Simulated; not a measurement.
Li2Se:

```xyz
3
Lattice="0.0000 3.0025 3.0025 3.0025 0.0000 3.0025 3.0025 3.0025 0.0000" Properties=species:S:1:pos:R:3 pbc="T T T"
Se    0.0000    0.0000    0.0000
Li    4.5038    4.5038    4.5038
Li    1.5012    1.5012    1.5012
```

- Program: an electronic-structure code
- Task: relaxation of cell and atoms
- Functional: PBE
- Dispersion: D4
- Potentials or basis: built-in PAW
- Cutoff: 420 eV (not typed: the program's choice for these potentials)
- k mesh: 8 × 8 × 8
- Occupations: fermi-dirac, width 0.05 eV
- Spin: no spin polarisation

At the start: volume 18.05 Å³/atom.

Task: How do energy, volume and symmetry change on relaxing?

Result: It ends after 4 steps and the volume is 17.43 Å³/atom (-3.4 %); space group Fm-3m (No. 225, to 0.05 Å).

Step by step:
```tsv
step	energy change (eV)	largest force (eV/Å)	volume (Å³)
1	0.0000	0.0000	54.14
2	-0.0069	0.0000	52.47
3	-0.0070	0.0000	52.29
4	-0.0069	0.0000	52.29
```

Final structure:
```yaml
crystal:
  lattice:
    - [0.00000, 2.96794, 2.96794]
    - [2.96794, 0.00000, 2.96794]
    - [2.96794, 2.96794, 0.00000]
  atoms:
    - { symbol: Se, position: [0.00000, 0.00000, 0.00000] }
    - { symbol: Li, position: [0.75000, 0.75000, 0.75000] }
    - { symbol: Li, position: [0.25000, 0.25000, 0.25000] }
```

Caveat: the plane-wave basis is chosen anew once the cell has moved, so the energies of steps on either side of that aren't comparable.

The PBE+D4 cell relaxation behind this (3 atoms in its input) took 3.4 s on 2 threads of Arm Neoverse V2, with a peak memory of 0.33 GiB. The command was `dft run input.yaml --threads 2 --pin off --max-ram 5632MiB --backend cpu --events-out ev --progress --plain --runs-dir out`. The host was shared, and the program was a development build.
